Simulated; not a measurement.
The system is ZrCl.

```
Zr Cl
1.0
     1.70500    0.98438    8.88667
    -1.70500    0.98438    8.88667
     0.00000   -1.96876    8.88667
Zr Cl
2 2
Direct
  0.87240 0.87240 0.87240
  0.12760 0.12760 0.12760
  0.62920 0.62920 0.62920
  0.37080 0.37080 0.37080
```

* Program: an electronic-structure code
* Task: relaxation of cell and atoms
* Functional: PBEsol
* Dispersion: D4
* Potentials or basis: built-in PAW
* Cutoff: 420 eV (not typed: the program's choice for these potentials)
* k mesh: 7 × 7 × 7
* Occupations: fermi-dirac, width 0.05 eV
* Spin: no spin polarisation

At the start: volume 22.37 Å³/atom.

**Question.** Where does the relaxation end?

**Answer.** It ends after 9 steps and the volume is 21.94 Å³/atom (-1.9 %); space group R-3m (No. 166, to 0.05 Å).

The path:
```
step  energy change (eV)  largest force (eV/Å)  volume (Å³)
   1              0.0000                5.3492        89.49
   2             -2.3116                2.7844        87.59
   3             -3.1885                0.6547        83.94
   4             -3.2791                0.1316        86.39
   5             -3.2849                0.0486        87.24
   6             -3.2856                0.0129        87.26
   7             -3.2858                0.0201        87.66
   8             -3.2858                0.0030        87.75
   9             -3.2857                0.0031        87.75
```

Final structure:
```cif
data_structure
_symmetry_space_group_name_H-M 'P 1'
_symmetry_Int_Tables_number 1
_cell_length_a 9.0619
_cell_length_b 9.0619
_cell_length_c 9.0619
_cell_angle_alpha 21.522
_cell_angle_beta 21.522
_cell_angle_gamma 21.522
_cell_volume 87.75
loop_
_atom_site_label
_atom_site_type_symbol
_atom_site_fract_x
_atom_site_fract_y
_atom_site_fract_z
_atom_site_occupancy
Zr1 Zr 0.87779 0.87779 0.87779 1
Zr2 Zr 0.12221 0.12221 0.12221 1
Cl1 Cl 0.60920 0.60920 0.60920 1
Cl2 Cl 0.39080 0.39080 0.39080 1
```

Caveat: the plane-wave basis is chosen anew once the cell has moved, so the energies of steps on either side of that aren't comparable; pairwise dispersion overbinds metals, which lowers pressure and volume; the PAW data sets come from PBE, with cores solved anew for the run's functional, which leaves a small shift of forces and pressure.

Run time: the PBEsol+D4 cell relaxation behind this (4 atoms in its input) took 25 s on 2 threads of Arm Neoverse V1, with a peak memory of 0.41 GiB. Command: `dft run input.yaml --threads 2 --pin off --max-ram 5632MiB --backend cpu --events-out ev --progress --plain --runs-dir out`. The host was shared, so the time is rough. The program was a development build.
